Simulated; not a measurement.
**Does this entry for AlHO2 lie near equilibrium?**

The cell is a structure deposited in the COD.

```cif
data_AlHO2
_symmetry_space_group_name_H-M 'Pnma'
_symmetry_Int_Tables_number 62
_cell_length_a 9.3690
_cell_length_b 2.8281
_cell_length_c 4.3540
_cell_angle_alpha 90.000
_cell_angle_beta 90.000
_cell_angle_gamma 90.000
loop_
_atom_site_label
_atom_site_type_symbol
_atom_site_symmetry_multiplicity
_atom_site_Wyckoff_symbol
_atom_site_fract_x
_atom_site_fract_y
_atom_site_fract_z
Al Al 4 c 0.8568 0.2500 0.0448
H H 4 c 0.1000 0.2500 0.3900
O9 O 4 c 0.2000 0.2500 0.7090
O13 O 4 c 0.0550 0.2500 0.2000
```

One atom of each set is listed.

The numbers come from a DFT calculation (PBE, plane waves and PAW, scalar-relativistic, 420 eV cutoff, Γ-centred 3×8×6 k-points, Fermi–Dirac smearing 0.02 eV).

Q: Do the atoms and the cell lie near the calculated equilibrium?

A: No. The largest force is 3.6 eV/Å, on atom 6 (H: 1 O at 0.93 Å; also 1 O at 1.68 Å), and the pressure is 16.2 GPa, with principal stresses up to 25 GPa in size. Bonds to hydrogen as short as 0.93 Å are the usual result of locating hydrogen with X-rays, and they can account for much of this: hydrogen has to be relaxed before the gradients can be taken for those of the compound.

The run behind this (16 atoms in its input) took 19 s of wall time on one thread of Arm Neoverse V2. The command was `dft run input.yaml --threads 1 --pin off --max-ram 2560MiB --backend cpu --events-out ev --progress --plain --runs-dir out`. The host was shared, so the time is rough. The program was a development build.
